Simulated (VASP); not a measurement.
# TiO (P-62m) in VASP: further runs

One crystal, TiO, is run at these levels: PBE; tasks: single point.

Everything below comes from runs of VASP 6.6.1. Logs are shortened: lines on timing, memory, paths and dates and some standing lists are left out, and cuts for length are marked.

**1. The structure**

It takes space group P-62m (No. 189, hexagonal). The conventional cell has a = 4.989 Å, b = 4.989 Å, c = 2.873 Å, α = 90.00°, β = 90.00°, γ = 120.00°. Ti (site symmetry -62m) is surrounded by 3 O at 1.97 Å. Around Ti (site symmetry -6) lie 6 O at 2.10 Å. Around O (site symmetry m2m) lie 5 Ti at 1.97 to 2.10 Å.

The cell comes from a database or a generator and needn't be the stable form of this composition.

**2. Single point, PBE**

INCAR reads:

```
ADDGRID = T
ALGO = Normal
EDIFF = 1E-6
ENCUT = 450
GGA = PE
ISIF = 2
ISMEAR = 0
LASPH = T
LCHARG = F
LREAL = F
LWAVE = F
NELM = 100
PREC = Accurate
SIGMA = 0.05
```

KPOINTS reads:

```
k-points
0
Gamma
  3 3 4
```

POSCAR reads:

```
TiO
1.0
    4.9890877720      0.0000000000      0.0000000000
   -2.4945438860      4.3206767523      0.0000000000
    0.0000000000      0.0000000000      2.8733134400
Ti O
3 3
Direct
    0.0000000000      0.0000000000      0.0000000000
    0.3333333333      0.6666666667      0.5000000000
    0.6666666667      0.3333333333      0.5000000000
    0.0000000000      0.3944407600      0.0000000000
    0.3944407600      0.0000000000      0.0000000000
    0.6055592400      0.6055592400      0.0000000000
```

Potentials or basis: VASP PAW PBE potentials, release 64 (Ti_sv, O).

On the command line:

```console
$ cat potpaw_PBE.64/Ti_sv/POTCAR potpaw_PBE.64/O/POTCAR > POTCAR
$ mpirun -np 1 vasp_std > vasp.out
```

OUTCAR:

```text
EDIFF = 1E-6
   ENCUT = 450
   GGA = PE
   ISIF = 2
   ISMEAR = 0
   LASPH = T
   LREAL = F
   NELM = 100
   PREC = Accurate

 Found      9 irreducible k-points:

 Following reciprocal coordinates:
            Coordinates               Weight
  0.000000  0.000000  0.000000      1.000000
  0.333333  0.000000  0.000000      6.000000
  0.333333  0.333333  0.000000      2.000000
  0.000000  0.000000  0.250000      2.000000
  0.333333  0.000000  0.250000     12.000000
  0.333333  0.333333  0.250000      4.000000
   k-points           NKPTS =      9   k-points in BZ     NKDIM =      9   number of bands    NBANDS=     32
   number of dos      NEDOS =    301   number of ions     NIONS =      6
   total plane-waves  NPLWV =  25920
   dimension x,y,z NGX =    36 NGY =   36 NGZ =   20
   dimension x,y,z NGXF=    72 NGYF=   72 NGZF=   40
   ions per type =               3   3
   NGX,Y,Z   is equivalent  to a cutoff of  12.00, 12.00, 11.57 a.u.
   NGXF,Y,Z  is equivalent  to a cutoff of  23.99, 23.99, 23.14 a.u.
 SYSTEM =  unknown system
   PREC   = accura    normal or accurate (medium, high low for compatibility)
   ISTART =      0    job   : 0-new  1-cont  2-samecut
   ICHARG =      2    charge: 1-file 2-atom 10-const
   ISPIN  =      1    spin polarized calculation?
   LNONCOLLINEAR =      F non collinear calculations
   LSORBIT =      F    spin-orbit coupling
   LASPH  =      T    aspherical Exc in radial PAW
   ENCUT  =  450.0 eV  33.07 Ry    5.75 a.u.   8.63  8.63  4.97*2*pi/ulx,y,z
   NELM   =    100;   NELMIN=  2; NELMDL= -5     # of ELM steps
   EDIFF  = 0.1E-05   stopping-criterion for ELM
   LREAL  =      F    real-space projection
   EDIFFG = 0.1E-04   stopping-criterion for IOM
   NSW    =      0    number of steps for IOM
   IBRION =     -1    ionic relax: 0-MD 1-quasi-New 2-CG
   NFREE  =      0    steps in history (QN), initial steepest desc. (CG)
   ISIF   =      2    stress and relaxation
   ISYM   =      2    0-nonsym 1-usesym 2-fastsym
   POTIM  = 0.5000    time-step for ionic-motion
   TEBEG  =    0.0;   TEEND  =   0.0 temperature during run
   PSTRESS=    0.0 pullay stress
   NELECT =      54.0000    total number of electrons
   NUPDOWN=      -1.0000    fix difference up-down
   EMIN   =  10.00;   EMAX   =-10.00  energy-range for DOS
   EFERMI =   0.00;   METHOD = LEGACY
   ISMEAR =     0;   SIGMA  =   0.05  broadening in eV -4-tet -1-fermi 0-gaus
   EFERMI_NEDOS =   21; number of points for ismear=-14 and -15
   IALGO  =     38    algorithm
   IMIX   =      4    mixing-type and parameters
     AMIX     =   0.40;   BMIX     =  1.00
     AMIX_MAG =   1.60;   BMIX_MAG =  1.00
  volume/ion in A,a.u.               =      10.32        69.66
  Fermi-wavevector in a.u.,A,eV,Ry     =   1.563942  2.955423 33.278709  2.445916
  Thomas-Fermi vector in A             =   2.666639
   LORBIT       =      0    0 simple, 1 ext, 2 COOP (PROOUT), +10 PAW based schemes
   GGA     = PE    functional components
   LHFCALC =     F    Hartree Fock is set to
   AEXX    =    0.0000 exact exchange contribution
   IVDW    =     0    specifies the selected vdW correction
   LEPSILON=     F    determine dielectric tensor
   LRPA    =     F    only Hartree local field effects (RPA)
 non-spin polarized calculation
 Gauss-broadening in eV      SIGMA  =   0.05
  energy-cutoff  :      450.00
  volume of cell :       61.94
 maximum number of plane-waves:      1366
 NGX is ok and might be reduce to    36
   NGX = 17   NGY = 17   NGZ =  9

 number of electron      54.0000001 magnetization

 Free energy of the ion-electron system (eV)
  ---------------------------------------------------
  ext. energy  EPLUGINS =         0.00000000
  ---------------------------------------------------
  free energy    TOTEN  =       -53.79595519 eV

  energy without entropy =      -53.79595519  energy(sigma->0) =      -53.79595519

 E-fermi :  10.6986     XC(G=0): -12.4678

 val. band max:       10.4565961915   @ k =   0.3333   0.0000   0.5000
 cond. band min:      10.9398669419   @ k =   0.3333   0.0000   0.0000
 fundamental gap:      0.4832707504
 Fermi energy:        10.6985516459

 k-point     1 :       0.0000    0.0000    0.0000
  band No.  band energies     occupation
      1     -47.6247      2.00000
      2     -47.5459      2.00000
      3     -47.0803      2.00000
      4     -24.0830      2.00000
      5     -24.0830      2.00000
      6     -23.7914      2.00000
[... 24 lines left out ...]
     31      11.4642      0.00000
     32      11.4642      0.00000

 k-point     2 :       0.3333    0.0000    0.0000
  band No.  band energies     occupation
      1     -47.6075      2.00000
      2     -47.5624      2.00000
      3     -47.0815      2.00000
      4     -24.1366      2.00000
      5     -24.0399      2.00000
      6     -23.7868      2.00000
[... 24 lines left out ...]
     31      11.7073      0.00000
     32      11.8060      0.00000

 k-point     3 :       0.3333    0.3333    0.0000
  band No.  band energies     occupation
      1     -47.5847      2.00000
      2     -47.5847      2.00000
      3     -47.0821      2.00000
      4     -24.1131      2.00000
      5     -23.9550      2.00000
      6     -23.9550      2.00000
[... 24 lines left out ...]
     31      11.7230      0.00000
     32      12.2438      0.00000

 k-point     4 :       0.0000    0.0000    0.2500
  band No.  band energies     occupation
      1     -47.5955      2.00000
      2     -47.5199      2.00000
      3     -47.0588      2.00000
      4     -24.0835      2.00000
      5     -24.0127      2.00000
      6     -24.0127      2.00000
[... 24 lines left out ...]
     31      11.6832      0.00000
     32      11.6832      0.00000

 k-point     5 :       0.3333    0.0000    0.2500
  band No.  band energies     occupation
      1     -47.5793      2.00000
      2     -47.5357      2.00000
      3     -47.0594      2.00000
      4     -24.0744      2.00000
      5     -24.0501      2.00000
      6     -23.9904      2.00000
[... 24 lines left out ...]
     31      11.9812      0.00000
     32      12.0799      0.00000

 k-point     6 :       0.3333    0.3333    0.2500
  band No.  band energies     occupation
      1     -47.5573      2.00000
      2     -47.5573      2.00000
      3     -47.0596      2.00000
      4     -24.0499      2.00000
      5     -24.0348      2.00000
      6     -24.0348      2.00000
[... 24 lines left out ...]
     31      11.8345      0.00000
     32      12.2104      0.00000

 [... further k-points ...]

------------------------ aborting loop because EDIFF is reached ----------------------------------------

  FORCE on cell =-STRESS in cart. coord.  units (eV):
  Direction    XX          YY          ZZ          XY          YZ          ZX
  --------------------------------------------------------------------------------------
  -------------------------------------------------------------------------------------
  Total        0.8212591      0.8212591      0.7183539      0.0000000     -0.0000000      0.0000000
  in kB       21.2439297     21.2439297     18.5820268      0.0000000     -0.0000000      0.0000000
  external PRESSURE =      20.3566287 kB  Pullay stress =       0.0000000 kB

 VOLUME and BASIS-vectors are now :
 -----------------------------------------------------------------------------
  energy-cutoff  :      450.00
  volume of cell :       61.94
      direct lattice vectors                 reciprocal lattice vectors
     4.989087772  0.000000000  0.000000000     0.200437444  0.115722612  0.000000000
    -2.494543886  4.320676752  0.000000000     0.000000000  0.231445224  0.000000000
     0.000000000  0.000000000  2.873313440     0.000000000  0.000000000  0.348030252

 POSITION                                       TOTAL-FORCE (eV/Angst)
 -----------------------------------------------------------------------------------
      0.00000      0.00000      0.00000        -0.000000      0.000000     -0.000000
     -0.00000      2.88045      1.43666        -0.000000     -0.000000     -0.000000
      2.49454      1.44023      1.43666        -0.000000      0.000000     -0.000000
     -0.98395      1.70425      0.00000        -0.007326      0.012688     -0.000000
      1.96790      0.00000      0.00000         0.014651     -0.000000      0.000000
      1.51059      2.61643      0.00000        -0.007326     -0.012688     -0.000000
 -----------------------------------------------------------------------------------
    total drift:                                0.000002      0.000004     -0.000001

  FREE ENERGIE OF THE ION-ELECTRON SYSTEM (eV)
  ---------------------------------------------------
  free  energy   TOTEN  =       -53.7959551913 eV

  energy  without entropy=      -53.7959551913  energy(sigma->0) =      -53.79595519
```

Run time: 16 s. Hardware: 1 thread of Intel Xeon Platinum 8488C (Sapphire Rapids), shared host; peak memory 0.23 GiB.

The run converged, but some of its settings lie outside the range that counts as converged, so its numbers aren't taken as properties of the crystal.

Results:

```
Free energy            : -53.7960 eV
Largest force          : 0.015 eV/Å
Band gap on the k mesh : none (metal or under the smearing width)
```

Caveat: the k mesh is coarse (spacing up to 0.55 Å⁻¹), so the values aren't converged; the cutoff is under 1.25 times the usual one of these potentials, so pressure, stress and relaxed cells hold a basis-set (Pulay) error; semilocal functionals often make such compounds metallic where correlation or magnetic order opens a gap, which also shifts bond lengths.

**3. Single point, PBE**

INCAR is that of step 2.

KPOINTS is that of step 2.

POSCAR reads:

```
TiO
1.0
    4.9890877720      0.0000000000      0.0000000000
   -2.4945438860      4.3206767523      0.0000000000
    0.0000000000      0.0000000000      2.8733134400
Ti O
3 3
Direct
    0.0160160000      0.0072290000     -0.0050380000
    0.3235960000      0.6568090000      0.4991360000
    0.6571210000      0.3260330000      0.4740560000
   -0.0081450000      0.3758410000      0.0271620000
    0.3870990000     -0.0125600000      0.0093680000
    0.6028860000      0.6045570000      0.0196310000
```

Potentials or basis: VASP PAW PBE potentials, release 64 (Ti_sv, O).

On the command line:

```console
$ cat potpaw_PBE.64/Ti_sv/POTCAR potpaw_PBE.64/O/POTCAR > POTCAR
$ mpirun -np 1 vasp_std > vasp.out
```

It took 25 s on 1 thread of Intel Xeon Platinum 8488C (Sapphire Rapids), shared host; peak memory 0.24 GiB.

These settings aren't checked as converged: the numbers below hold their error.

Results:

```yaml
Free_energy: -53.4928 eV
Largest_force: 2.124 eV/Å
Band_gap_on_the_k_mesh: none (metal or under the smearing width)
```

Caveat: the k mesh is coarse (spacing up to 0.55 Å⁻¹), so the values aren't converged; the cutoff is under 1.25 times the usual one of these potentials, so pressure, stress and relaxed cells hold a basis-set (Pulay) error; semilocal functionals often make such compounds metallic where correlation or magnetic order opens a gap, which also shifts bond lengths.

**4. Single point, PBE**

INCAR, as its differences from that of step 3:

```diff
@@ -1,2 +1,2 @@
-ADDGRID = T
+ADDGRID = F
 ALGO = Normal
@@ -7,3 +7,3 @@
 ISMEAR = 0
-LASPH = T
+LASPH = F
 LCHARG = F
```

KPOINTS is that of step 3.

POSCAR reads:

```
TiO
1.0
    4.9890877720      0.0000000000      0.0000000000
   -2.4945438860      4.3206767523      0.0000000000
    0.0000000000      0.0000000000      2.8733134400
Ti O
3 3
Direct
    0.0000000000      0.0000000000      0.0000000000
    0.3333333333      0.6666666667      0.5000000000
    0.6666666667      0.3333333333      0.5000000000
    0.0000000000      0.3944407600      0.0000000000
    0.3944407600      0.0000000000      0.0000000000
    0.6055592400      0.6055592400      0.0000000000
```

On the command line:

```console
$ cat potpaw_PBE.64/Ti_sv/POTCAR potpaw_PBE.64/O/POTCAR > POTCAR
$ mpirun -np 1 vasp_std > vasp.out
```

Run time: 8.5 s. Hardware: 1 thread of Intel Xeon Platinum 8488C (Sapphire Rapids), shared host; peak memory 0.16 GiB.

These settings aren't checked as converged: the numbers below hold their error.

What came out:

```yaml
Free_energy: -53.7909 eV
Largest_force: 0.019 eV/Å
Band_gap_on_the_k_mesh: none (metal or under the smearing width)
```

Caveat: the k mesh is coarse (spacing up to 0.55 Å⁻¹), so the values aren't converged; the cutoff is under 1.25 times the usual one of these potentials, so pressure, stress and relaxed cells hold a basis-set (Pulay) error; semilocal functionals often make such compounds metallic where correlation or magnetic order opens a gap, which also shifts bond lengths.

**5. For comparison**

An earlier run on the cell as given: functional PBE; potentials or basis VASP PAW PBE potentials, release 64 (Ti_sv, O); cutoff 520 eV; k mesh 6 × 6 × 9; occupations fermi-dirac, width 0.05 eV; no spin polarisation.

* Pressure: 3.2 GPa
* Band gap on the k mesh: none (metal or under the smearing width)
